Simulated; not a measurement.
# CrHgF6, single point

System: CrHgF6, the coordinates of a database entry, unrelaxed (space group R-3); the cell holds 8 atoms. Forces or pressure are large there, so the entry is far from the computed equilibrium and may be faulty or of a sample under other conditions, or the chosen U doesn't suit it. Source: COD entry 1525284; the sample's temperature and pressure aren't taken into account, and it need not be the stable phase.

Method: DFT, LDA+U, PAW, plane waves, scalar-relativistic.

The input:

```yaml
crystal:
  lattice:
    - [2.56400037, 1.48032631, 4.755]
    - [-2.56400037, 1.48032631, 4.755]
    - [0.0, -2.96065261, 4.755]
  atoms:
    - { symbol: F, position: [0.3815, 0.7615, 0.0715] }
    - { symbol: F, position: [0.7615, 0.0715, 0.3815] }
    - { symbol: F, position: [0.0715, 0.3815, 0.7615] }
    - { symbol: F, position: [0.6185, 0.2385, 0.9285] }
    - { symbol: F, position: [0.2385, 0.9285, 0.6185] }
    - { symbol: F, position: [0.9285, 0.6185, 0.2385] }
    - { symbol: Cr, position: [0.0, 0.0, 0.0], spin: 3.0 }
    - { symbol: Hg, position: [0.5, 0.5, 0.5] }
magnetization:
  spin_polarized: true
hamiltonian:
  xc: lda
  pseudopotentials: { kind: paw }
  hubbard: { sites: [{ species: Cr, l: d, u_eff: 3.0 }] }
basis:
  ecutwfc: 420
kpoints:
  mp_grid: { grid: [5, 5, 5] }
scf:
  occupations: { method: fermi_dirac, width: 0.05 }
output:
  forces: true
  stress: true
  write_density: true
  write_potential: true
  elf: true
  volumetric_format: npy
```

The run was started with:
```sh
dft run input.yaml --threads 2 --pin off --max-ram 5120MiB --backend cpu --events-out ev --progress --plain --runs-dir out
```

Output (shortened):

```
F: projections on atomic orbitals take those of the free atom [He] 2s2 2p5, of charge +0.00 (hamiltonian.pseudopotentials.projection_atoms); the dataset's partial waves leave at most 1.6e-8 of an orbital's norm unspanned inside its sphere
Cr: projections on atomic orbitals take those of the free atom [Ne] 3s2 3p6 3d5 4s1, of charge +0.00 (hamiltonian.pseudopotentials.projection_atoms); the dataset's partial waves leave at most 7.0e-7 of an orbital's norm unspanned inside its sphere
Hg: projections on atomic orbitals take those of the free atom [Kr 4d10 4f14] 5s2 5p6 5d10 6s2, of charge +0.00 (hamiltonian.pseudopotentials.projection_atoms); the dataset's partial waves leave at most 1.0e-4 of an orbital's norm unspanned inside its sphere
Pseudopotentials: kind: paw
Pseudopotential: F, paw, valence charge 7, recommended cutoff 420 eV (normal), F.paw
Pseudopotential: Cr, paw, valence charge 14, recommended cutoff 420 eV (normal), Cr.paw
Pseudopotential: Hg, paw, valence charge 20, recommended cutoff 420 eV (normal), Hg.paw
Functional definition: SPW92
Crystal: 8 atoms, lattice volume = 108.287 Å³
Basis set: ecut = 420 eV, 2139 PW (Γ)
Bands: 48, of which v1, the nominal top of the filled ones, is band 38 counted from 1 (37 counted from 0)
Symmetry: 6 space group operations
Space group: R-3 (ITA 148), of the structure as read, at distance tolerance 4.8e-5 Å
Magnetic group: BNS 148.17 (UNI 1247), of the structure as read, at distance tolerance 4.8e-5 Å
k-points: 23 of 125
Non-local potential: F, projectors of the file, l = 0: 2, l = 1: 2, l = 2: 1
Non-local potential: Cr, projectors of the file, l = 0: 3, l = 1: 2, l = 2: 3, l = 3: 1
Non-local potential: Hg, projectors of the file, l = 0: 3, l = 1: 2, l = 2: 2, l = 3: 1
PAW frozen core: F, regenerated for the run's functional, and the local potential with it (the file was generated under x = pbe(κ = 0.804, μ = 0.2195149727645171), c = pbe(β = 0.06672455060314922))
PAW frozen core: Cr, regenerated for the run's functional, and the local potential with it (the file was generated under x = pbe(κ = 0.804, μ = 0.2195149727645171), c = pbe(β = 0.06672455060314922))
PAW frozen core: Hg, regenerated for the run's functional, and the local potential with it (the file was generated under x = pbe(κ = 0.804, μ = 0.2195149727645171), c = pbe(β = 0.06672455060314922))
Initial density: superposition of atomic densities (chi_scale 0.1, normalization cell, long waves kept (reshape's long-wave potential 0.15 eV rms))
Starting moments: Σ|m| = 3 μB on 1 of 8 sites
Initial wavefunctions: pseudopotential atomic-orbital guess
Functional: x = slater, c = lda
SCF iter   1: F=—  HF=-21611.652863 eV  |F-HF|=—  |Δ(HF+E_count)|=         —  Δρ=9.79e-2 (↑9.79e-2 ↓8.74e-2)  dr2=3.36e1  dr2_m=3.59e-1  M=2.003 μB ∫|m|=3.411 μB  β_m=0.30  ethr=3.10e-3  ⟨swp⟩=6.1  Hψ=8486  notcnv=0
preconditioner: auto → Kerker (q_TF=auto, 2.572 Å⁻¹)  [metal: Δε(μ)=0.006 eV  Ē_g=13.747 eV  σ=0.050 eV  W_gap=0.03  n_scr=26 (ndim 8)  ℏωp=27.6 eV  f_vac=0.135  D(μ)=5.76/eV (n_scr^D=58)]
spin=Collinear: Kerker preconditioning applied to the charge; magnetization (m = ρ↑ − ρ↓) channel mixes plain (no charge-response kernel on spin).
SCF iter   2: F=—  HF=-21606.171459 eV  |F-HF|=—  |Δ(HF+E_count)|=    5.48e0  Δρ=5.56e-2 (↑5.56e-2 ↓3.43e-2)  dr2=8.73e0  dr2_m=6.23e-1  M=2.000 μB ∫|m|=2.734 μB  β_m=0.30  ethr=3.10e-3  ⟨swp⟩=3.0  Hψ=4895  notcnv=0  defer=134
SCF iter   3: F=—  HF=-21605.107264 eV  |F-HF|=—  |Δ(HF+E_count)|=    1.06e0  Δρ=3.28e-2 (↑3.28e-2 ↓2.37e-2)  dr2=3.92e0  dr2_m=2.39e-1  M=2.000 μB ∫|m|=2.788 μB  β_m=0.30  ethr=3.10e-3  ⟨swp⟩=2.0  Hψ=3947  notcnv=0  defer=154
SCF iter   4: F=—  HF=-21604.313894 eV  |F-HF|=—  |Δ(HF+E_count)|=   7.93e-1  Δρ=1.58e-2 (↑1.12e-2 ↓1.58e-2)  dr2=4.89e-1  dr2_m=5.83e-2  M=2.000 μB ∫|m|=2.968 μB  β_m=0.30  ethr=3.10e-3  ⟨swp⟩=2.8  Hψ=4165  notcnv=0  defer=160
SCF iter   5: F=—  HF=-21604.386002 eV  |F-HF|=—  |Δ(HF+E_count)|=   7.21e-2  Δρ=2.27e-2 (↑2.27e-2 ↓6.89e-3)  dr2=8.78e-1  dr2_m=1.15e-1  M=2.000 μB ∫|m|=2.697 μB  β_m=0.30  ethr=6.44e-4  ⟨swp⟩=3.0  Hψ=4762  notcnv=0  defer=163
SCF iter   6: F=—  HF=-21604.294969 eV  |F-HF|=—  |Δ(HF+E_count)|=   9.10e-2  Δρ=7.27e-3 (↑7.27e-3 ↓5.26e-3)  dr2=4.67e-2  dr2_m=2.51e-2  M=2.000 μB ∫|m|=2.874 μB  β_m=1.00  ethr=6.44e-4  ⟨swp⟩=2.9  Hψ=4154  notcnv=0  defer=168
SCF iter   7: F=—  HF=-21604.325701 eV  |F-HF|=—  |Δ(HF+E_count)|=   3.07e-2  Δρ=2.57e-3 (↑2.57e-3 ↓2.04e-3)  dr2=2.95e-2  dr2_m=5.13e-4  M=2.000 μB ∫|m|=2.869 μB  β_m=0.30  ethr=6.14e-5  ⟨swp⟩=2.0  Hψ=4225  notcnv=0  defer=168
SCF iter   8: F=—  HF=-21604.331019 eV  |F-HF|=—  |Δ(HF+E_count)|=   5.32e-3  Δρ=2.48e-3 (↑2.48e-3 ↓1.50e-3)  dr2=1.44e-2  dr2_m=1.07e-3  M=2.000 μB ∫|m|=2.892 μB  β_m=1.00  ethr=3.88e-5  ⟨swp⟩=2.2  Hψ=3462  notcnv=0  defer=168
[... 5 iterations left out ...]
SCF iter  14: F=—  HF=-21604.361045 eV  |F-HF|=—  |Δ(HF+E_count)|=   4.39e-4  Δρ=6.53e-4 (↑6.53e-4 ↓8.61e-5)  dr2=4.75e-4  dr2_m=1.23e-4  M=2.000 μB ∫|m|=2.785 μB  β_m=0.56  ethr=2.97e-7  ⟨swp⟩=2.0  Hψ=3514  notcnv=0  defer=168
SCF iter  15: F=—  HF=-21604.361021 eV  |F-HF|=—  |Δ(HF+E_count)|=   2.43e-5  Δρ=1.73e-4 (↑1.73e-4 ↓1.60e-4)  dr2=1.86e-5  dr2_m=2.23e-5  M=2.000 μB ∫|m|=2.788 μB  β_m=0.78  ethr=2.97e-7  ⟨swp⟩=2.0  Hψ=2803  notcnv=0  defer=168
SCF iter  16: F=—  HF=-21604.361046 eV  |F-HF|=—  |Δ(HF+E_count)|=   2.51e-5  Δρ=3.43e-5 (↑3.43e-5 ↓2.91e-5)  dr2=3.95e-6  dr2_m=3.63e-7  M=2.000 μB ∫|m|=2.783 μB  β_m=0.89  ethr=2.45e-8  ⟨swp⟩=2.0  Hψ=3617  notcnv=0  defer=168
SCF iter  17: F=—  HF=-21604.361046 eV  |F-HF|=—  |Δ(HF+E_count)|=   6.65e-8  Δρ=1.61e-5 (↑1.61e-5 ↓1.58e-5)  dr2=1.29e-6  dr2_m=2.27e-8  M=2.000 μB ∫|m|=2.783 μB  β_m=0.90  ethr=5.19e-9  ⟨swp⟩=2.2  Hψ=3145  notcnv=0  defer=168
SCF iter  18: F=—  HF=-21604.361046 eV  |F-HF|=—  |Δ(HF+E_count)|=   1.07e-7  Δρ=7.30e-6 (↑7.30e-6 ↓5.89e-6)  dr2=5.09e-7  dr2_m=1.76e-9  M=2.000 μB ∫|m|=2.783 μB  β_m=0.95  ethr=1.70e-9  ⟨swp⟩=2.5  Hψ=3564  notcnv=0  defer=168
SCF iter  19: F=—  HF=-21604.361046 eV  |F-HF|=—  |Δ(HF+E_count)|=   6.65e-8  Δρ=6.30e-6 (↑6.30e-6 ↓2.76e-6)  dr2=1.07e-7  dr2_m=4.37e-9  M=2.000 μB ∫|m|=2.783 μB  β_m=0.98  ethr=6.70e-10  ⟨swp⟩=2.0  Hψ=2761  notcnv=0  defer=168
SCF iter  20: F=-21604.361046 eV  HF=-21604.361046 eV  |F-HF|=1.23e-8  |Δ(HF+E_count)|=   7.40e-9  Δρ=2.20e-6 (↑2.20e-6 ↓1.10e-6)  dr2=1.41e-8  dr2_m=3.88e-10  M=2.000 μB ∫|m|=2.783 μB  ethr=1.32e-10  ⟨swp⟩=13.8  Hψ=12793  notcnv=0
SCF 1 converged in 20 iterations: F = -21604.361046 eV  dr2 = 1.41e-8
  greatest PAW one-centre occupation: 1.000 electrons in one spin orbital (limit 2), on the Cr atom at site 6 (counted from 0), in its partial waves of l = 0
Symmetry: 2 space group operations
k-points: 63 of 125
Initial density: read from a saved state, or passed on in memory by an earlier SCF of this step, an earlier step, the calling program or the single point that the run made first
Starting moments: Σ|m| = 3 μB on 1 of 8 sites; this step starts from the density that it was given
SCF iter   1: F=—  HF=-21604.398127 eV  |F-HF|=—  |Δ(HF+E_count)|=         —  Δρ=3.24e-2 (↑3.24e-2 ↓1.33e-6)  dr2=8.09e-1  dr2_m=2.60e-1  M=2.000 μB ∫|m|=2.324 μB  ethr=1.32e-6  ⟨swp⟩=1.0  Hψ=40620  notcnv=0
preconditioner: auto → Resta (q_TF=auto, 2.572 Å⁻¹)  ε∞=4.9  [insulator: Δε(μ)=1.228 eV  Ē_g=13.978 eV  σ=0.050 eV  W_gap=1.00  n_scr=26 (ndim 8)  ℏωp=27.6 eV  f_vac=0.182  D(μ)=0.00/eV (n_scr^D=0)  ε∞_Penn≈4.9]
spin=Collinear: Resta preconditioning applied to the charge; magnetization (m = ρ↑ − ρ↓) channel mixes plain (no charge-response kernel on spin).
SCF iter   2: F=—  HF=-21604.515812 eV  |F-HF|=—  |Δ(HF+E_count)|=         —  Δρ=1.16e-2 (↑1.16e-2 ↓9.85e-3)  dr2=5.95e-1  dr2_m=3.16e-3  M=2.000 μB ∫|m|=2.324 μB  ethr=1.32e-6  ⟨swp⟩=1.0  Hψ=27444  notcnv=0
SCF iter   3: F=—  HF=-21604.434807 eV  |F-HF|=—  |Δ(HF+E_count)|=   8.10e-2  Δρ=2.19e-3 (↑2.16e-3 ↓2.19e-3)  dr2=2.37e-2  dr2_m=2.54e-4  M=2.000 μB ∫|m|=2.397 μB  ethr=1.32e-6  ⟨swp⟩=1.0  Hψ=20806  notcnv=0
SCF iter   4: F=—  HF=-21604.430797 eV  |F-HF|=—  |Δ(HF+E_count)|=   4.01e-3  Δρ=8.19e-4 (↑8.19e-4 ↓6.42e-4)  dr2=1.65e-3  dr2_m=9.67e-5  M=2.000 μB ∫|m|=2.429 μB  ethr=1.32e-6  ⟨swp⟩=1.0  Hψ=18187  notcnv=0
SCF iter   5: F=—  HF=-21604.431397 eV  |F-HF|=—  |Δ(HF+E_count)|=   6.00e-4  Δρ=2.02e-4 (↑2.02e-4 ↓1.90e-4)  dr2=8.61e-5  dr2_m=1.97e-6  M=2.000 μB ∫|m|=2.445 μB  ethr=1.32e-6  ⟨swp⟩=1.0  Hψ=17867  notcnv=0
SCF iter   6: F=—  HF=-21604.431399 eV  |F-HF|=—  |Δ(HF+E_count)|=   1.79e-6  Δρ=2.75e-5 (↑2.61e-5 ↓2.75e-5)  dr2=1.80e-6  dr2_m=7.84e-8  M=2.000 μB ∫|m|=2.445 μB  ethr=1.13e-7  ⟨swp⟩=1.0  Hψ=16668  notcnv=0
SCF iter   7: F=—  HF=-21604.431401 eV  |F-HF|=—  |Δ(HF+E_count)|=   2.06e-6  Δρ=1.06e-5 (↑1.05e-5 ↓1.06e-5)  dr2=2.86e-7  dr2_m=5.13e-9  M=2.000 μB ∫|m|=2.445 μB  ethr=2.37e-9  ⟨swp⟩=1.0  Hψ=17343  notcnv=0
SCF iter   8: F=-21604.431401 eV  HF=-21604.431401 eV  |F-HF|=6.87e-9  |Δ(HF+E_count)|=   4.67e-8  Δρ=3.77e-6 (↑3.77e-6 ↓1.79e-6)  dr2=1.57e-8  dr2_m=2.96e-9  M=2.000 μB ∫|m|=2.445 μB  ethr=1.32e-10  ⟨swp⟩=1.0  Hψ=12682  notcnv=0
SCF iter   9: F=-21604.431401 eV  HF=-21604.431401 eV  |F-HF|=7.10e-9  |Δ(HF+E_count)|=  9.82e-11  Δρ=3.78e-6 (↑3.78e-6 ↓1.80e-6)  dr2=1.60e-8  dr2_m=2.96e-9  M=2.000 μB ∫|m|=2.445 μB  ethr=2.07e-11  ⟨swp⟩=1.0  Hψ=17319  notcnv=0
SCF 2 converged in 9 iterations: F = -21604.431401 eV  dr2 = 1.60e-8
iter 1 solved again at ethr=1.44e-7 eV; its pass at ethr=3.10e-3 eV (dr2=1.10e-4 eV) is discarded
SCF iter   1: F=—  HF=-21604.431403 eV  |F-HF|=—  |Δ(HF+E_count)|=         —  Δρ=3.76e-6 (↑3.76e-6 ↓1.77e-6)  dr2=1.56e-8  dr2_m=2.93e-9  M=2.000 μB ∫|m|=2.445 μB  β_m=0.30  ethr=1.44e-7  ⟨swp⟩=3.0  Hψ=39609  notcnv=0
eigensolver tolerance schedule: the retry pair's looser diagonalisation over-reported the residual by 7011.01 of it (diagonalisation noise at 0.48 of the residual, at the tolerance the schedule requests for it); recorded, not acted on — ethr = c·dr2/N_el stays at c = 1.0e-1
preconditioner: auto → Resta (q_TF=auto, 2.572 Å⁻¹)  ε∞=5.0  [insulator: Δε(μ)=0.317 eV  Ē_g=13.810 eV  σ=0.050 eV  W_gap=0.91  n_scr=26 (ndim 8)  ℏωp=27.6 eV  f_vac=0.182  D(μ)=0.12/eV (n_scr^D=0)  ε∞_Penn≈5.0]
spin=Collinear: Resta preconditioning applied to the charge; magnetization (m = ρ↑ − ρ↓) channel mixes plain (no charge-response kernel on spin).
SCF iter   2: F=—  HF=-21604.431401 eV  |F-HF|=—  |Δ(HF+E_count)|=   2.27e-6  Δρ=3.20e-6 (↑3.20e-6 ↓7.14e-7)  dr2=5.69e-9  dr2_m=2.63e-9  M=2.000 μB ∫|m|=2.445 μB  β_m=0.65  ethr=2.06e-11  ⟨swp⟩=9.7  Hψ=33630  notcnv=0
SCF iter   3: F=-21604.431401 eV  HF=-21604.431401 eV  |F-HF|=2.29e-9  |Δ(HF+E_count)|=   6.41e-9  Δρ=2.79e-6 (↑2.79e-6 ↓6.59e-7)  dr2=4.36e-9  dr2_m=1.98e-9  M=2.000 μB ∫|m|=2.445 μB  ethr=7.49e-12  ⟨swp⟩=4.2  Hψ=29215  notcnv=0
SCF 3 converged in 3 iterations: F = -21604.431401 eV  dr2 = 4.36e-9
the run went on to a lower state: an SCF from another whole filling of 1 corrected shell (2 electrons), with 4 of the crystal's symmetry operations given up (63 k-points in place of 23), reached one 0.0704 eV below the state on which the run stood (F = -21604.361046 eV). Another filling can lie lower. [...]
Initial wavefunctions: those read from a saved state, or passed on in memory by an earlier step or the calling program
iter 1 solved again at ethr=5.73e-12 eV; its pass at ethr=1.32e-6 eV (dr2=4.36e-9 eV) is discarded
SCF iter   1: F=—  HF=-21604.431401 eV  |F-HF|=—  |Δ(HF+E_count)|=         —  Δρ=2.79e-6 (↑2.79e-6 ↓6.59e-7)  dr2=4.36e-9  dr2_m=1.98e-9  M=2.000 μB ∫|m|=2.445 μB  ethr=5.73e-12  ⟨swp⟩=1.0  Hψ=25510  notcnv=0
spin=Collinear: Resta preconditioning applied to the charge; magnetization (m = ρ↑ − ρ↓) channel mixes plain (no charge-response kernel on spin).
SCF iter   2: F=—  HF=-21604.431220 eV  |F-HF|=—  |Δ(HF+E_count)|=   1.81e-4  Δρ=2.52e-4 (↑2.52e-4 ↓1.71e-4)  dr2=1.10e-4  dr2_m=4.12e-6  M=2.000 μB ∫|m|=2.446 μB  ethr=1.32e-6  ⟨swp⟩=1.0  Hψ=21395  notcnv=0
SCF iter   3: F=—  HF=-21604.431402 eV  |F-HF|=—  |Δ(HF+E_count)|=   1.82e-4  Δρ=8.49e-5 (↑8.49e-5 ↓3.01e-5)  dr2=1.35e-5  dr2_m=1.09e-6  M=2.000 μB ∫|m|=2.445 μB  ethr=2.18e-7  ⟨swp⟩=1.0  Hψ=12721  notcnv=0
SCF iter   4: F=—  HF=-21604.431401 eV  |F-HF|=—  |Δ(HF+E_count)|=   1.10e-6  Δρ=9.42e-6 (↑9.42e-6 ↓5.83e-6)  dr2=2.43e-7  dr2_m=1.19e-8  M=2.000 μB ∫|m|=2.445 μB  ethr=2.41e-8  ⟨swp⟩=1.0  Hψ=12600  notcnv=0
SCF iter   5: F=-21604.431401 eV  HF=-21604.431401 eV  |F-HF|=1.46e-9  |Δ(HF+E_count)|=   5.57e-8  Δρ=1.18e-6 (↑1.18e-6 ↓1.00e-6)  dr2=2.27e-9  dr2_m=4.51e-10  M=2.000 μB ∫|m|=2.445 μB  ethr=1.32e-10  ⟨swp⟩=1.0  Hψ=13046  notcnv=0
an SCF along what the orbitals of the run's state read of its open shells (or to have them read: on a GPU, or by another smearing), with 4 of the crystal's symmetry operations given up (63 k-points in place of 23), reached no lower state that the run goes on to. This is no proof of a minimum
no probe read this state for a lower one beside it; where dielectric_reading has the key group, one did, but did not read its least curvature (scf.lower_state_search): of what dielectric_reading bears by a mixer's steps, a verdict of not_negative asks only that one of the four is not negative, and of an SCF that m [...]
SCF converged after 3 iterations
Stability not told: the lowest value that the SCF's own minimisation read on its close, 5.2e-2 (residual 1.2e-3), is positive but too near zero to vouch for directions that it does not look along: no lower mode is shown, and none is ruled out
Magnetization: 2.0000 μB (39.0000 up, 37.0000 down)
Absolute magnetization: 2.4552 μB (∫|ρ↑−ρ↓|, with the PAW one-centre terms)
Spin contamination: 0.0811 ħ² per cell (⟨S²⟩ above its minimum at these occupations)
Per-site moments (μB) at R_I (Å): [(-0.0188, 0.7791), (-0.0232, 0.7791), (-0.0189, 0.7791), (-0.0188, 0.7791), (-0.0232, 0.7791), (-0.0189, 0.7791), (1.7728, 0.7791), (-0.0319, 0.9208)]
Free energy (F): -21604.431401 eV
Harris-Foulkes:  -21604.431401 eV  (|F-HF|=2.29e-9)
Internal energy: -21604.429683 eV  (E = F + TS)
E sigma→0 (E₀):  -21604.430542 eV
Entropy (-TS):   -0.001718 eV (-0.215 meV/atom)
Fermi energy:    3.770466 eV
--- Per-component energies (eV) ---
  E_band       = -1119.523701
  E_kinetic    = 2157.463393
  E_local      = -8849.808612  (includes V_loc(G=0)·N_el)
  E_nonlocal   = 618.210013
  E_hartree    = 3532.779695
  E_xc         = -816.053815
  E_vxc        = -1033.237825  (∫ρ·V_xc dr)
  E_hubbard    = 2.283105  (on-site DFT+U / exact-exchange correction)
  E_vhub       = -1.433746  (the Hubbard potential's part of the band-sum identity)
  E_paw        = -11914.488277  (= ΣΔE_a)
  E_vpaw       = -1076.290412  (= ΣTr[D̂ρ^β])
  E_aug_tail   = 0.013261  (compensation charges beyond the density's cutoff)
  E_ewald      = -6336.449175
  E_core_change = 1.620728  (= ΣΔE_core)
  E_smearing   = -0.001718  (= −TS)
  E_closure    = 0.000000  (closes the sum)
  Σ components = -21604.431401   (vs F -21604.431401, Δ=0.00e0)
--- Forces (eV/Å), atoms counted from 1 ---
  atom   1  F     -1.33463414     0.05809260    -0.50848710
  atom   2  F      0.80844874     1.09826635    -0.51509449
  atom   3  F      0.50389130    -1.09281958    -0.45844771
  atom   4  F      1.33463414    -0.05809260     0.50848710
  atom   5  F     -0.80844874    -1.09826635     0.51509449
  atom   6  F     -0.50389130     1.09281958     0.45844771
  atom   7  Cr     0.00000000     0.00000000     0.00000000
  atom   8  Hg     0.00000000     0.00000000     0.00000000
  max |Σ_I F_I| component: 1.11e-16 eV/Å
--- Stress (GPa, compression-positive) ---
       -8.766798      -0.509176      -0.070493
       -0.509153      -8.628181       0.027587
       -0.070511       0.027596      -4.724166
  P = ⅓ Tr σ = -7.3730 GPa (-73.730 kbar)
--- Band table (eV; the first three rows and the last of 126) ---
k-point 0 ↑: bands = ["-108.3797", "-69.1834", "-56.7559", "-56.7544", "-56.7435", "-41.0564", "-40.7169", "-40.5865", "-18.0383", "-17.3886", "-17.3627", "-17.2465", "-17.2249", "-17.2062", "-2.4404", "-2.3823", "-2.2233", "-1.5591", "-1.4328", "-1.3205", "-0.6033", "-0.5815", "-0.0258", "-0.0039", "0.2399", "0.4990", "0.6304", "0.8204", "0.9730", "1.3079", "1.5775", "1.6014", "1.8127", "1.8273", "1.8417", "2.2919", "2.4782", "3.0189", "3.6392", "4.3190", "6.6947", "6.7894", "6.8171", "13.8513", "13.8770", "14.6308", "14.6430", [...]
k-point 1 ↑: bands = ["-108.3797", "-69.1834", "-56.7559", "-56.7544", "-56.7435", "-41.0565", "-40.7169", "-40.5865", "-17.9719", "-17.3934", "-17.3556", "-17.2901", "-17.2490", "-17.2149", "-2.3234", "-2.2556", "-2.0818", "-1.4731", "-1.4104", "-1.2827", "-0.8230", "-0.7929", "-0.5066", "-0.0752", "-0.0003", "0.3831", "0.8764", "1.0116", "1.1967", "1.3837", "1.5129", "1.6147", "1.7054", "1.8077", "1.9040", "2.4092", "2.6722", "3.0512", "3.5496", "4.2401", "6.5663", "6.7139", "7.1962", "12.8009", "14.1550", "14.4633", "15.3288", [...]
k-point 2 ↑: bands = ["-108.3797", "-69.1834", "-56.7559", "-56.7544", "-56.7435", "-41.0565", "-40.7169", "-40.5865", "-17.8198", "-17.4725", "-17.3475", "-17.3284", "-17.2968", "-17.2222", "-2.0455", "-1.9516", "-1.7485", "-1.5127", "-1.3699", "-1.2218", "-1.0692", "-0.9216", "-0.8762", "-0.4951", "-0.4451", "-0.0542", "1.0031", "1.1437", "1.3899", "1.4236", "1.5300", "1.6973", "1.7623", "1.8793", "2.0634", "2.7208", "2.9594", "3.1092", "3.2968", "4.0970", "6.3352", "6.5534", "7.8450", "11.9294", "14.0710", "14.7294", "14.9989", [...]
k-point 62 ↓: bands = ["-108.4008", "-66.9613", "-56.7820", "-56.7780", "-56.7650", "-39.2628", "-38.4808", "-38.1662", "-17.7999", "-17.4859", "-17.3636", "-17.3357", "-17.3260", "-17.2431", "-2.2055", "-2.0211", "-1.7315", "-1.0680", "-1.0541", "-0.8897", "-0.8013", "-0.7224", "-0.4743", "-0.1432", "0.4358", "0.5000", "0.9376", "1.0553", "1.1855", "1.3168", "1.4643", "1.5941", "1.8087", "2.0282", "2.1215", "2.9276", "2.9936", "5.7760", "6.7947", "6.8467", "7.4351", "7.8604", "8.5608", "12.1692", "13.8069", "14.1314", "15.3299", [...]
```

Among 12 converged runs of this cell from various starts and settings, this end is the lowest found.

A static U favours moments and orbital order; the result depends on U and need not be the measured state. With one magnetic atom in the cell its copies can only be parallel; orders in a larger cell may lie lower. The mesh is too coarse to rank close states of a metal with certainty: differences of some tens of meV/atom may change, at times in sign.

The run took 5.8 min on 2 threads of Intel(R) Xeon(R) Processor @ 2.70GHz, with other jobs on the host, peak memory 1.9 GiB.
